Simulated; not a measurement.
# CdSe with Sr replacing Cd: Gradients around a point defect

Defect: Sr replacing Cd, neutral cell, 32 atoms; a supercell of CdSe (wurtzite type, P6_3mc) built from a structure deposited in the COD, with the ions relaxed around the defect (PBE).

```cif
data_SrCd15Se16
_symmetry_space_group_name_H-M 'P3m1'
_symmetry_Int_Tables_number 156
_cell_length_a 8.6000
_cell_length_b 8.6000
_cell_length_c 14.0400
_cell_angle_alpha 90.000
_cell_angle_beta 90.000
_cell_angle_gamma 120.000
loop_
_atom_site_label
_atom_site_type_symbol
_atom_site_symmetry_multiplicity
_atom_site_Wyckoff_symbol
_atom_site_fract_x
_atom_site_fract_y
_atom_site_fract_z
Sr Sr 1 a 0.0000 0.0000 0.0275
Cd2 Cd 1 a 0.0000 0.0000 0.4902
Cd3 Cd 3 d 0.0096 0.5048 0.9957
Cd4 Cd 3 d 0.9916 0.4958 0.5049
Cd9 Cd 3 d 0.1746 0.8254 0.2590
Cd10 Cd 3 d 0.1659 0.8341 0.7432
Cd15 Cd 1 c 0.6667 0.3333 0.2452
Cd16 Cd 1 c 0.6667 0.3333 0.7615
Se17 Se 1 a 0.0000 0.0000 0.2325
Se18 Se 1 a 0.0000 0.0000 0.6806
Se19 Se 3 d 0.0020 0.5010 0.1850
Se20 Se 3 d 0.9932 0.4966 0.6908
Se25 Se 3 d 0.1710 0.8290 0.4455
Se26 Se 3 d 0.1698 0.8302 0.9300
Se31 Se 1 c 0.6667 0.3333 0.4331
Se32 Se 1 c 0.6667 0.3333 0.9476
```

One atom of each set is listed.

Computed with an electronic-structure code: DFT, PBE, plane waves and PAW, scalar-relativistic, 420 eV cutoff, Γ-centred 3×3×2 k-points, Fermi–Dirac smearing 0.01 eV.

C_Q = eQV_zz/h, which is 24.18 MHz for Q = 1 b and V_zz = 10²¹ V/m²; η = (V_xx − V_yy)/V_zz.

Moments used: Q(87Sr) = 305.0 mb. A dash for C_Q marks nuclei without such a moment.

The last gradient column comes from a run on the pure host: its own cell of 4 atoms at the same lattice, PBE, 9×9×5 k-points, ions relaxed with PBE. Small differences can come from the two k-meshes.

**Question.** What gradients do the nuclei at and around the defect feel?

**Answer.** The run is not spin-polarised.

| site | atoms alike | distance (Å) | to the next image (Å) | V_zz (10²¹ V/m²) | η | C_Q (MHz) | V_zz (η) in the pure host |
| --- | --- | --- | --- | --- | --- | --- | --- |
| Sr | 1 | 0.00 | 8.60 | -5.79 | 0.00 | -42.7 | Cd 0.079 (0.00) |
| Se26 | 3 | 2.88 | 6.68 | -17.22 | 0.01 | – | 0.29 (0.00) |
| Se17 | 1 | 2.88 | 9.07 | -22.0 | 0.00 | – | 0.29 (0.00) |
| Cd9 | 3 | 4.16 | 7.25 | -3.01 | 0.64 | – | 0.079 (0.00) |
| Cd3 | 3 | 4.32 | 4.32 | 3.84 | 0.09 | – | 0.079 (0.00) |
| Cd10 | 3 | 4.70 | 7.69 | 2.19 | 0.07 | – | 0.079 (0.00) |
| Se19 | 3 | 4.84 | 4.84 | 1.76 | 0.32 | – | 0.29 (0.00) |
| Se18 | 1 | 4.87 | 9.17 | -1.88 | 0.00 | – | 0.29 (0.00) |
| Se32 | 1 | 5.09 | 5.09 | -0.25 | 0.00 | – | 0.29 (0.00) |
| Se31 | 1 | 7.56 | 7.56 | 1.87 | 0.00 | – | 0.29 (0.00) |
| Cd4 | 3 | 7.96 | 7.96 | 1.08 | 0.84 | – | 0.079 (0.00) |

The nearest sites are listed, then the nearest (where missing) and the farthest of each element: 11 of 16 sites, with |V_zz| up to 3.30 on the others.

Against the pure host, among the host's own atoms, the gradient tensor moves most on Se17 at 2.88 Å, by 22.3 along its most changed direction (V_zz from 0.29 to -22.0); on Cd4, the farthest listed (7.96 Å), it moves by 1.12. On Se26, Se19 and Cd4 the largest value lies along another axis than in the host, so the two V_zz can't be compared directly. On Se17, Se18 and Se32 the defect's part outweighs the host's, and V_zz turns sign along the same axis.

The impurity has 4 Se at 2.88 Å.

The defect repeats with the cell of 32 atoms, so it feels its images. Cd3, Se19, Se32, Se31 and Cd4 lie about as near to a second image as to the first, so V_zz and η there (zeros too) aren't those beside a lone defect. The relaxation keeps the site symmetry 3m of the start, so the impurity can move only along its axis; a start off the site could end lower. Without spin–orbit coupling (the program notes it for Cd and Sr) the gradients can shift by some per cent, and by up to a factor of two as the program warns. With a gap of 0.8 eV on this mesh, small gradients can still move by 0.1 × 10²¹ V/m² or more as the k-mesh gets denser.

Of two timed runs behind this (inputs of 4 to 32 atoms), the shorter took 80 s of wall time and the longer 7.9 min, on 1 to 4 threads of Arm Neoverse N1 or Arm Neoverse V2. Launch command of the longer: `dft run input.yaml --threads 4 --pin off --max-ram 8192MiB --backend cpu --events-out ev --progress --plain --runs-dir out`. The machines were shared, and the program was a development build.
